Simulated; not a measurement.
A run on ScF3 with Sn replacing Sc

```yaml
crystal:
  lattice:
    - [-5.2444407498, -3.0278792786, 4.70307]
    - [5.2444407498, -3.0278792786, 4.70307]
    - [0.0, 6.0557585572, 4.70307]
  atoms:
    - { symbol: Sn, position: [0.5, 0.5, 0.5] }
    - { symbol: Sc, position: [0.0, 0.0, 0.5] }
    - { symbol: Sc, position: [0.0, 0.5, 0.0] }
    - { symbol: Sc, position: [0.5, 0.0, 0.0] }
    - { symbol: Sc, position: [0.0, 0.0, 0.0] }
    - { symbol: Sc, position: [0.5, 0.5, 0.0] }
    - { symbol: Sc, position: [0.5, 0.0, 0.5] }
    - { symbol: Sc, position: [0.0, 0.5, 0.5] }
    - { symbol: F, position: [0.44885, 0.25, 0.55115] }
    - { symbol: F, position: [0.94885, 0.75, 0.55115] }
    - { symbol: F, position: [0.94885, 0.25, 0.05115] }
    - { symbol: F, position: [0.44885, 0.75, 0.05115] }
    - { symbol: F, position: [0.55115, 0.44885, 0.25] }
    - { symbol: F, position: [0.05115, 0.94885, 0.25] }
    - { symbol: F, position: [0.05115, 0.44885, 0.75] }
    - { symbol: F, position: [0.55115, 0.94885, 0.75] }
    - { symbol: F, position: [0.25, 0.55115, 0.44885] }
    - { symbol: F, position: [0.75, 0.05115, 0.44885] }
    - { symbol: F, position: [0.75, 0.55115, 0.94885] }
    - { symbol: F, position: [0.25, 0.05115, 0.94885] }
    - { symbol: F, position: [0.55115, 0.75, 0.44885] }
    - { symbol: F, position: [0.05115, 0.25, 0.44885] }
    - { symbol: F, position: [0.05115, 0.75, 0.94885] }
    - { symbol: F, position: [0.55115, 0.25, 0.94885] }
    - { symbol: F, position: [0.44885, 0.55115, 0.75] }
    - { symbol: F, position: [0.94885, 0.05115, 0.75] }
    - { symbol: F, position: [0.94885, 0.55115, 0.25] }
    - { symbol: F, position: [0.44885, 0.05115, 0.25] }
    - { symbol: F, position: [0.75, 0.44885, 0.55115] }
    - { symbol: F, position: [0.25, 0.94885, 0.55115] }
    - { symbol: F, position: [0.25, 0.44885, 0.05115] }
    - { symbol: F, position: [0.75, 0.94885, 0.05115] }
total_charge: 1
kpoints:
  mp_grid: { grid: [3, 3, 3] }
scf:
  occupations: { method: fermi_dirac, width: 0.01 }
  max_iter: 60
hamiltonian:
  xc: pbe
  pseudopotentials: { kind: paw }
output:
  forces: true
  stress: true
  populations: true
  efg:
    quadrupole_moments_barn: { Sn: -0.132, Sc: -0.22 }
    contact_densities: true
basis:
  ecutwfc: "20 eV"
```

The quadrupole moment typed for Sn is that of the 23.9 keV Mössbauer state of ¹¹⁹Sn; the ground state has I = 1/2 and no quadrupole moment.

```sh
dft run input.yaml --threads 1 --pin off --max-ram 3072MiB --backend cpu --events-out ev --progress --plain --runs-dir out
```

Q: What happens when this input is run?

A: The program refused the input. The input holds a cutoff far too low. The program says:

```
Error: inconsistent input (basis.ecutwfc, kpoints): the smallest per-k basis holds n_pw = 87 plane waves (k-point 0, counted from 0 among those solved) but the deck needs at least 130 band(s) per channel, and no run solves more bands than the smallest per-k basis has plane waves; raise basis.ecutwfc until the smallest per-k basis, which caps the automatic band count, holds at least 130 plane waves
```

Against a sound input the change was `basis.ecutwfc`: not typed → 20 eV; `scf.max_iter`: not typed → 60.

With the sound settings the run converges and gives V_zz (10²¹ V/m²) Sn -2.13 (η 0.00), Sc2 -1.00 (η 0.44), Sc5 -0.88 (η 0.00), Sc6 2.52 (η 0.41), F9 13.42 (η 0.10), F10 5.01 (η 0.27), among others; a site carries the number of its first atom in the input. The defect repeats with the cell of 32 atoms, so it feels its images: sites between two images don't show the values beside a lone defect, and zeros or small values of η there can come from the images' arrangement. F and Sc carry a gradient in the pure host already, so the values there aren't the defect's effect alone. A uniform background compensates the cell's charge. Without spin–orbit coupling (the program notes it for Sn) the gradients can shift by some per cent, and by up to a factor of two, as the program warns. The cell keeps the host's lattice, where the PBE pressure is 8 GPa (in a charged cell this depends on the convention for the mean potential). The neighbours have not yet relaxed around the defect (largest force 1.1 eV/Å), so a real crystal will differ.
